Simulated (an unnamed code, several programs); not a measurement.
A 7-atom cell of CdIn2Se4 (I-4) from a materials database, relaxed with r2SCAN in the unnamed code (plane waves, PAW): space group I-4 (No. 82), tetragonal; conventional cell a = 5.941 Å, c = 11.659 Å, 29.40 Å³ an atom. Around Cd lie 4 Se at 2.67 Å; around In lie 4 Se at 2.61 Å; around Se lie 2 In at 2.61 Å and 1 Cd at 2.67 Å. The cell was then scaled with its shape and fractional coordinates held, which makes it stiffer than a relaxed compression. The values are computed, spin-unpolarised, and not measurements.

```
V (Å³/atom)  E (meV/atom)
     27.632         19.78
     28.514          4.65
     29.395          0.00
     31.159         15.88
```

(1) Pass a cubic E = c₀ + c₁u + c₂u² + c₃u³, with u = V − 29.175 Å³, through these points.

(2) Where is the minimum, and what bulk modulus follows?

(3) Predict the energy and the pressure at the withheld volume, 30.277 Å³.

Results:

(1) c₀ = 0.27, c₁ = -2.510, c₂ = 5.984, c₃ = -0.3792 (meV and Å³).

(2) dE/du = 0 at u = +0.214, so V₀ = 29.39 Å³. B = V₀ d²E/dV² = 29.39 × (2c₂ + 6c₃u) = 29.39 × 11.481 = 337 meV/Å³, and 1 meV/Å³ is 0.16022 GPa: 54 GPa. A third-order Birch-Murnaghan fit to all five points gives 29.39 Å³ and 53 GPa.

(3) With u = +1.102: E ≈ 4.26 meV and P = −dE/dV ≈ -1.49 GPa. The run gives 4.20 meV and, from its stress, -1.48 GPa.

Run times: 5 of the runs behind this (r2SCAN single point; inputs of 7 atoms) took 41 to 44 s of wall time each (median 43 s), on 2 threads of Arm Neoverse V2. Launch command: `dft run input.yaml --threads 2 --pin off --max-ram 3686MiB --backend cpu --events-out ev --progress --plain --runs-dir out`. The hosts were shared with other jobs. The unnamed code was a development build.
